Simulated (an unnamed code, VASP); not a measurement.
## Fe: VASP beside the unnamed code

```xyz
2
Lattice="2.4178 0.0000 0.0000 -1.2089 2.0939 0.0000 0.0000 0.0000 3.8161" Properties=species:S:1:pos:R:3 pbc="T T T"
Fe    0.0000    1.3959    0.9540
Fe    1.2089    0.6980    2.8621
```

Change from the starting cell: volume scaled by 0.98, crystal datasets.

Alike in both runs: task electric field gradients; functional PBE; k mesh 17 × 17 × 10; occupations fermi-dirac, width 0.08 eV; no spin polarisation.

```csv
,VASP,unnamed code
version,VASP 6.6.1,unnamed code
potentials or method,"VASP PAW PBE potentials, release 64 (Fe), cutoff 520 eV","all-electron PAW with datasets made for the crystal, scalar-relativistic"
```

The unnamed code gave:

| Quantity | Value |
| --- | --- |
| pressure (GPa) | 17.9 |
| largest component of the traceless stress (GPa) | 1.10 |
| Vzz of the field gradient on the site that differs most (V/Å²) | -4.4 |

Task: Which values does VASP return?

Result: Pressure (GPa): 17.2; largest component of the traceless stress (GPa): 0.97; Vzz of the field gradient on the site that differs most (V/Å²): -8.1.

The unnamed code ran all-electron here, so the differences hold the error of VASP's frozen core and of both bases. The unnamed code warned: «printed_levels_off».

Caveats: so large a pressure means that the cell lies far from this level's equilibrium, or that cutoff or potentials fall short (VASP); the run has no spin polarisation. Spin polarisation is off, so any magnetic state and its effect on volume and gap are missing.

Time and hardware:

|  | VASP | unnamed code |
| --- | --- | --- |
| wall time | not given | 33 s |
| run on | 1 core | 1 thread |
| processor | Intel Xeon Platinum 8488C (Sapphire Rapids) | Arm Neoverse V1 |
| launch command | `mpirun -np 1 vasp_std > vasp.out` | `dft run input.yaml --threads 1 --pin off --max-ram 3072MiB --backend cpu --events-out ev --progress --plain --runs-dir out` |

Each time is that of a single run on a shared host, so it is rough. A time includes anything else that the run computed. The unnamed code was a development build. These times show the scale of the cost.
